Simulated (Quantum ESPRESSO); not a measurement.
Cu3Pd:

```xyz
4
Lattice="3.6900 0.0000 0.0000 0.0000 3.6900 0.0000 0.0000 0.0000 3.6900" Properties=species:S:1:pos:R:3 pbc="T T T"
Pd    0.0000    0.0000    0.0000
Cu    1.8450    1.8450    0.0000
Cu    1.8450    0.0000    1.8450
Cu    0.0000    1.8450    1.8450
```

- Program: Quantum ESPRESSO 7.5
- Task: single point
- Functional: PBEsol
- Potentials or basis: GBRV 1.5 PBEsol
- Cutoff: 762 eV
- Density cutoff: 6095 eV
- k mesh: 7 × 7 × 7
- Occupations: fermi-dirac, width 0.05 eV
- Spin: no spin polarisation

On this cell: pressure -4.5 GPa; largest force zero by symmetry; band gap on the k mesh none (metal or under the smearing width).

The same run follows on a disturbed copy (atoms moved at random, drawn with an rms of 0.05 Å):

```xyz
4
Lattice="3.6900 0.0000 0.0000 0.0000 3.6900 0.0000 0.0000 0.0000 3.6900" Properties=species:S:1:pos:R:3 pbc="T T T"
Pd   -0.0147    0.0297    0.0058
Cu    1.8474    1.8594    0.0004
Cu    1.8016   -0.0116    1.8258
Cu   -0.0221    1.7719    1.8330
```

Problem. What changes?

Solution. The energy (extrapolated to zero smearing) moves by +9.7 meV/atom; pressure -4.0 GPa; largest force 0.668 eV/Å; band gap on the k mesh none (metal or under the smearing width).

Forces in eV/Å, atoms in the order of the input:
```
Pd  -0.057 -0.592 -0.221
Cu  -0.138  0.026 -0.076
Cu   0.191 -0.090  0.171
Cu   0.004  0.656  0.126
```

Stress tensor (GPa, compression positive):
```
-4.19 -0.13  0.08
-0.13 -4.00  0.20
 0.08  0.20 -3.68
```

Cost: of two timed runs behind this (PBEsol single point; inputs of 4 atoms), the shorter needed 63 s of wall time and the longer 4 min, on 2 MPI ranks of AMD EPYC (Zen 3). Launch command of the longer: `OMP_NUM_THREADS=1 mpirun -n 2 pw.x -nk 2 -in pw.in > pw.out`. The hosts were shared, so the times are rough.
